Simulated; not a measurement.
# Ni3Sb4O6F6, several self-consistent solutions

```
Ni Sb O F
1.0
    -4.03890    4.03890    4.03890
     4.03890   -4.03890    4.03890
     4.03890    4.03890   -4.03890
Ni Sb O F
3 4 6 6
Direct
  0.00000 0.50000 0.50000
  0.50000 0.00000 0.50000
  0.50000 0.50000 0.00000
  0.32408 0.00000 0.00000
  0.00000 0.00000 0.32408
  0.00000 0.32408 0.00000
  0.67592 0.67592 0.67592
  0.00000 0.74960 0.74960
  0.25040 0.00000 0.25040
  0.00000 0.25040 0.25040
  0.74960 0.00000 0.74960
  0.25040 0.25040 0.00000
  0.74960 0.74960 0.00000
  0.25000 0.75000 0.50000
  0.75000 0.25000 0.50000
  0.50000 0.25000 0.75000
  0.50000 0.75000 0.25000
  0.75000 0.50000 0.25000
  0.25000 0.50000 0.75000
```

All energies were calculated with an electronic-structure code (r2SCAN with U_eff = 2.5 eV on Ni d (all-electron-ortho-atomic projectors); 500 eV; 5×5×5 Γ-centred mesh; fermi-dirac occupations of width 0.050 eV). The atoms are fixed and numbered as listed; spin is collinear, without spin-orbit coupling.

Different starts of the self-consistent cycle ended in different solutions. Their moments in μB:

| state | Ni1 | Ni2 | Ni3 | other atoms together | size of the net moment a cell |
| --- | --- | --- | --- | --- | --- |
| A | 0.00 | 0.00 | 0.00 | 0.00 | 0.00 |
| B | 1.75 | 1.75 | 1.75 | 0.54 | 6.00 |
| C | 1.74 | 1.74 | -1.73 | 0.18 | 2.00 |

Site moments are taken in small spheres that don't touch (radius about 0.4 of the atom's shortest bond), so those of the magnetic atoms read low, and they needn't add up to the net moment. State A was run without spin polarisation.

Task: Which state has the lowest energy at zero smearing, and how far up are the others?

Result: State C (antiparallel, not compensated) is lowest; B (parallel moments) lies 5.9 meV above it, A (without moments) lies 368 meV above it, all counted an atom of the cell.

Task: Which states have a gap on the mesh, and what pressure does each exert on this cell?

Result: A: no gap, -1.0 GPa; B: gap 3.28 eV, 1.4 GPa; C: gap 3.31 eV, 1.2 GPa (positive in compression). Moments take up room: without them the pressure is lower, so that state wants a smaller cell.

Task: What does magnetism gain here?

Result: 368 meV an atom of the cell, or 2333 meV for each Ni atom, against state A, which has none. A run without spin would miss this and give wrong energies and forces. That state isn't the paramagnet, which keeps its moments, so this is no ordering energy, and a U raises it further by its penalty on part-filled orbitals.

The cell is that of a Crystallography Open Database entry, unchanged.

Caveats: only orders that fit this cell and collinear spins were tried, so the true order may need a larger cell or canted moments; atoms and cell are not relaxed, and each state would relax in its own way; the U is a value in common use, not computed for this crystal; the k mesh is coarse, so differences of a few meV are uncertain where a state is a metal; one start a pattern, so a lower state of the same pattern may exist.
